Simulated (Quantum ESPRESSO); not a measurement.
## NbTe2: equation of state with PBEsol

Crystal: NbTe2.

```
Te Nb
1.0
     3.72046    0.00000    0.00000
    -1.86023    3.22202    0.00000
     0.00000    0.00000    7.14827
Te Nb
2 1
Direct
  0.33333 0.66667 0.25437
  0.66667 0.33333 0.74563
  0.00000 0.00000 0.00000
```

Measurements of this composition are mostly on another form, of space group No. 12.

```json
{"Program": "Quantum ESPRESSO 7.5", "Task": "equation of state", "Functional": "PBEsol", "Potentials or basis": "GBRV 1.5 PBEsol", "Cutoff": "612 eV", "Density cutoff": "4898 eV", "k mesh": "8 × 8 × 4", "Occupations": "fermi-dirac, width 0.05 eV", "Spin": "no spin polarisation", "Mixing beta": "0.5", "Most SCF iterations": "120", "SCF threshold": "6e-10 Ry"}
```

```yaml
Equilibrium_volume: 27.40 Å³/atom
Bulk_modulus_at_fixed_shape_and_positions: 85 GPa
Pressure_derivative_of_the_bulk_modulus: 4.5
```

Energy against volume, from the lowest point:
```csv
volume (Å³/atom),energy (meV/atom)
26.849,3.00
27.421,0.00
27.992,3.30
28.563,12.22
29.134,26.15
29.706,44.55
30.277,66.94
```

All runs of the series together: 2.6 min on 2 threads of Arm Neoverse V1 (shared host).

Caveat: the cell was scaled at fixed shape and fractional positions, which overstates the stiffness of a crystal with free parameters, most of all of layers and chains; this functional lacks dispersion, which binds the layers, so the pressure and a relaxed spacing across them are unreliable. Spin-orbit coupling is left out, which matters for the levels of Te.
